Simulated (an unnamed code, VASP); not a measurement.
One calculation of CuAu3, two programs

Contents of INCAR:

```
  PREC = Accurate
  ENCUT = 520
  EDIFF = 1E-7
  ISMEAR = 0
  SIGMA = 0.1
  LREAL = False
  LASPH = True
  NELM = 100
  ALGO = Fast
  ISIF = 2
  LWAVE = False
  LCHARG = True
  GGA = PE
  LELF = True
  LVHAR = True
  NBANDS = 30
```

The input KPOINTS:

```
regular mesh
0
Gamma
  10 10 10
```

Contents of POSCAR:

```
CuAu3
1.0
    3.8237452000      0.0000000000      0.0000000000
    0.0000000000      3.8237452000      0.0000000000
    0.0000000000      0.0000000000      3.8237452000
Cu Au
1 3
Direct
    0.0000000000      0.0000000000      0.0000000000
    0.0000000000      0.5000000000      0.5000000000
    0.5000000000      0.0000000000      0.5000000000
    0.5000000000      0.5000000000      0.0000000000
```

Input for the unnamed code:

```yaml
crystal:
  lattice:
    - [3.8237452, 0.0, 0.0]
    - [0.0, 3.8237452, 0.0]
    - [0.0, 0.0, 3.8237452]
  atoms:
    - { symbol: Cu, position: [0.0, 0.0, 0.0] }
    - { symbol: Au, position: [0.0, 0.5, 0.5] }
    - { symbol: Au, position: [0.5, 0.0, 0.5] }
    - { symbol: Au, position: [0.5, 0.5, 0.0] }
basis:
  ecutwfc: 420
kpoints:
  mp_grid: { grid: [10, 10, 10] }
hamiltonian:
  xc: pbe
scf:
  occupations: { method: gaussian, width: 0.1 }
output:
  forces: true
  stress: true
  eigenvalues: true
```

Alike in both runs: task single point; functional PBE; k mesh 10 × 10 × 10; occupations gaussian, width 0.1 eV; no spin polarisation.

|  | VASP | unnamed code |
| --- | --- | --- |
| version | VASP 6.6.1 | unnamed code |
| potentials or method | VASP PAW PBE potentials, release 64 (Cu, Au) | scalar-relativistic, plane waves, PAW |
| plane-wave cutoff (eV) | 520 | 420 |
| valence electrons in the cell | 44 | 76 |

The unnamed code gave:

```
gap on the k mesh at the Fermi level (eV) : none
pressure (GPa)                            : 38.3
```

What did VASP give for the same quantities?

gap on the k mesh at the Fermi level (eV): none; pressure (GPa): 38.0.

A gap of «none» marks a metal or a gap that the smearing closes. The functional is the same, so the differences come from potentials, cutoffs and numerics. The two sets of potentials don't hold the same shells in valence.

Caveats: so large a pressure means that the cell lies far from this level's equilibrium, or that cutoff or potentials fall short (VASP). The runs have no spin-orbit coupling, so splittings on Au are missing.

Time and hardware:

- unnamed code: 6.6 s of wall time on 1 thread (processor not recorded), started by `dft run input.yaml --threads 1 --pin off --max-ram 1331MiB --backend cpu --events-out ev --progress --plain --runs-dir out`.

Each run was timed once on a shared host, so it is rough. A time includes anything else that the run computed. The unnamed code was a development build. These times show the scale of the cost.
